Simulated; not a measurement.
Input and command of a calculation (plane waves; scalar-relativistic PAW potentials unless the input names others):

```yaml
crystal:
  lattice:
    - [0.0, 3.657, 3.657]
    - [3.657, 0.0, 3.657]
    - [3.657, 3.657, 0.0]
  atoms:
    - { symbol: Na, position: [0.25, 0.25, 0.25] }
    - { symbol: Na, position: [0.75, 0.75, 0.75] }
    - { symbol: Te, position: [0.0, 0.0, 0.0] }
basis:
  ecutwfc: 420
kpoints:
  mp_grid: { grid: [6, 6, 6] }
hamiltonian:
  xc: pbesol
scf:
  occupations: { method: gaussian, width: 0.05 }
  algorithm: density_mixing
output:
  forces: true
  eigenvalues: true
  stress: true
```

```bash
dft run input.yaml --threads 1 --pin off --max-ram 1228MiB --backend cpu --events-out ev --progress --plain --runs-dir out
```

Abridged log:
```
Pseudopotentials: kind: paw
Pseudopotential: Na, paw, valence charge 9, recommended cutoff 420 eV (normal)
Pseudopotential: Te, paw, valence charge 16, recommended cutoff 420 eV (normal)
Functional definition: PBEsol
Crystal: 3 atoms, lattice volume = 97.815 Å³
Basis set: ecut = 420 eV, 1917 PW (Γ), exchange–correlation on 72×72×72 points (8 copies of the dense FFT grid, shifted against one another)
Bands: 21, of which v1, the nominal top of the filled ones, is band 17 counted from 1 (16 counted from 0)
Symmetry: 48 space group operations
Space group: Fm-3m (ITA 225), of the structure as read, at distance tolerance 4.6e-5 Å
k-points: 16 of 216
Initial density: superposition of atomic densities (neutral atoms: chi_scale 0, normalization atom), corrected by the library's trained network
Initial wavefunctions: pseudopotential atomic-orbital guess
Functional: x = pbesol(κ = 0.804, μ = 0.12345679), c = pbesol(β = 0.046)
SCF iter   1: F=—  HF=-9855.959003 eV  |F-HF|=—  |Δ(HF+E_count)|=         —  Δρ=2.07e-3  dr2=3.90e-3  ethr=1.77e-3  ⟨swp⟩=6.1  Hψ=1574  notcnv=0
SCF iter   2: F=—  HF=-9855.955967 eV  |F-HF|=—  |Δ(HF+E_count)|=   3.04e-3  Δρ=7.12e-4  dr2=3.04e-4  ethr=1.15e-5  ⟨swp⟩=2.0  Hψ=736  notcnv=0
SCF iter   3: F=—  HF=-9855.956037 eV  |F-HF|=—  |Δ(HF+E_count)|=   6.98e-5  Δρ=1.96e-4  dr2=3.13e-5  ethr=8.95e-7  ⟨swp⟩=2.1  Hψ=502  notcnv=0
SCF iter   4: F=—  HF=-9855.956081 eV  |F-HF|=—  |Δ(HF+E_count)|=   4.40e-5  Δρ=4.50e-5  dr2=1.04e-6  ethr=9.22e-8  ⟨swp⟩=2.9  Hψ=511  notcnv=0
SCF iter   5: F=-9855.956081 eV  HF=-9855.956081 eV  |F-HF|=1.34e-8  |Δ(HF+E_count)|=   5.99e-8  Δρ=4.30e-6  dr2=2.16e-8  ethr=3.06e-9  ⟨swp⟩=2.0  Hψ=608  notcnv=0
SCF iter   6: F=-9855.956081 eV  HF=-9855.956081 eV  |F-HF|=1.75e-9  |Δ(HF+E_count)|=   2.23e-8  Δρ=1.72e-6  dr2=4.60e-9  ethr=6.36e-11  ⟨swp⟩=2.6  Hψ=1272  notcnv=0
SCF 1 converged in 6 iterations: F = -9855.956081 eV  dr2 = 4.60e-9
SCF converged after 6 iterations
Free energy (F): -9855.956081 eV
Harris-Foulkes:  -9855.956081 eV  (|F-HF|=1.75e-9)
Internal energy: -9855.956081 eV  (E = F + TS)
E sigma→0 (E₀):  -9855.956081 eV
Fermi energy:    3.622466 eV
--- Forces (eV/Å), atoms counted from 1 ---
  atom   1  Na     0.00000000     0.00000000     0.00000000
  atom   2  Na     0.00000000     0.00000000     0.00000000
  atom   3  Te     0.00000000     0.00000000     0.00000000
--- Stress (GPa, compression-positive) ---
       -0.525438       0.000000       0.000000
        0.000000      -0.525438       0.000000
        0.000000       0.000000      -0.525438
  P = ⅓ Tr σ = -0.5254 GPa (-5.254 kbar)
```

Apart from outputs and empty bands, the input differs from a reference run on usual settings in scf.algorithm: not typed → "density_mixing". The reference, at the same geometry (not necessarily relaxed), gave pressure -0.53 GPa, largest force 0.000 eV/Å, gap on the mesh 1.95 eV. This run converged in 6 SCF iterations (reference: 6) with an energy at zero smearing within 0.01 meV/atom of the reference's, pressure -0.53 GPa, largest force 0.000 eV/Å, gap on the mesh 1.95 eV.

The run took 1.8 s on 1 thread of Intel(R) Xeon(R) Platinum 8375C CPU @ 2.90GHz (Ice Lake), with other jobs on the host, peak memory 0.38 GiB.